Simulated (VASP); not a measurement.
Al2O3:

```
Al O
1.0
     2.39880    1.38495    4.46271
    -2.39880    1.38495    4.46271
     0.00000   -2.76990    4.46271
Al O
4 6
Direct
  0.69320 0.69320 0.69320
  0.30680 0.30680 0.30680
  0.50000 0.50000 0.50000
  0.00000 0.00000 0.00000
  0.10797 0.39604 0.72036
  0.27964 0.89203 0.60396
  0.60396 0.27964 0.89203
  0.39604 0.72036 0.10797
  0.72036 0.10797 0.39604
  0.89203 0.60396 0.27964
```

Measurements of this composition are mostly on another form, of space group No. 167.

Base run:

| Property | Result |
| --- | --- |
| Program | VASP 6.6.1 |
| Functional | BLYP |
| Potentials or basis | VASP PAW PBE potentials, release 64 (Al, O) |
| Cutoff | 520 eV |
| k mesh | 7 × 7 × 7 |
| Occupations | fermi-dirac, width 0.05 eV |
| Spin | no spin polarisation |

Its results: band gap on the k mesh 6.31 eV, indirect (least direct gap 6.32 eV).

**Question.** The run is repeated on the same cell with these changes: functional from BLYP to revPBE; further incar settings from ALGO = Normal; EDIFF = 1e-06 to ALGO = Normal; EDIFF = 1e-06; NBANDS = 35. What comes out?

**Answer.** Band gap on the k mesh 6.17 eV, indirect (least direct gap 6.18 eV).

Wall time of the runs with 10 atoms in the input: revPBE band structure, 10 min; BLYP band structure, 12 min. They ran on one MPI rank of Intel Xeon Platinum 8175M (Skylake/Cascade Lake). Launch command: `mpirun -np 1 vasp_std > vasp.out`. The times give a sense of scale, and aren't a controlled comparison. The hosts were shared, so the times are rough.
